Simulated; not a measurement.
A run of the program is set up as follows.

File input.yaml:

```yaml
crystal:
  lattice:
    - [-2.254859, 2.254859, 6.859903]
    - [2.254859, -2.254859, 6.859903]
    - [2.254859, 2.254859, -6.859903]
  atoms:
    - { symbol: Cu, position: [0.0, 0.0, 0.0] }
    - { symbol: Cl, position: [0.0, 0.5, 0.5] }
    - { symbol: Cl, position: [0.5, 0.0, 0.5] }
hamiltonian:
  xc: r2scan
  pseudopotentials: { kind: paw }
  hubbard: { sites: [{ species: Cu, l: d, u_eff: 2.0 }] }
kpoints:
  mp_grid: { grid: [8, 8, 8] }
scf:
  occupations: { method: fermi_dirac, width: 0.05 }
output:
  forces: true
  stress: true
  eigenvalues: true
relax:
  f_tol: 0.01
  max_steps: 40
  cell: { stress_tol: 0.05 }
```

Potentials or basis: built-in PAW.

Launch:

```console
$ dft run input.yaml --threads 2 --pin off --max-ram 5632MiB --backend cpu --events-out ev --progress --plain --runs-dir out
```

Q: Predict the relaxed cell.

A: a = 7.552 Å, b = 7.552 Å, c = 7.552 Å, α = 145.35°, β = 145.35°, γ = 49.82°.

Q: Predict the band gap on the k mesh.

A: None (metal or under the smearing width).

Q: Estimate the relaxed volume.

A: 46.20 Å³/atom.

Q: What does it give for the space group after relaxing (to 0.05 Å)?

A: I4/mmm (No. 139).

Final structure:
```
Cu Cl
1.0
    -2.24922    2.24922    6.84981
     2.24922   -2.24922    6.84981
     2.24922    2.24922   -6.84981
Cu Cl
1 2
Direct
  0.00000 0.00000 0.00000
  0.00000 0.50000 0.50000
  0.50000 0.00000 0.50000
```

Caveat: an odd number of electrons without spin polarisation forces a metal; a magnetic or distorted state may lie lower; the run has no spin polarisation; U without spin polarisation on a metal has little footing; the PAW data sets come from PBE, with cores solved anew for the run's functional, which leaves a small shift of forces and pressure.

A run of the r2SCAN+U cell relaxation behind this (3 atoms in its input) took 1.8 min on 2 threads of AMD EPYC 7R43 (Zen 3), with a peak memory of 0.98 GiB. The host was shared, so the time is rough. The program was a development build.
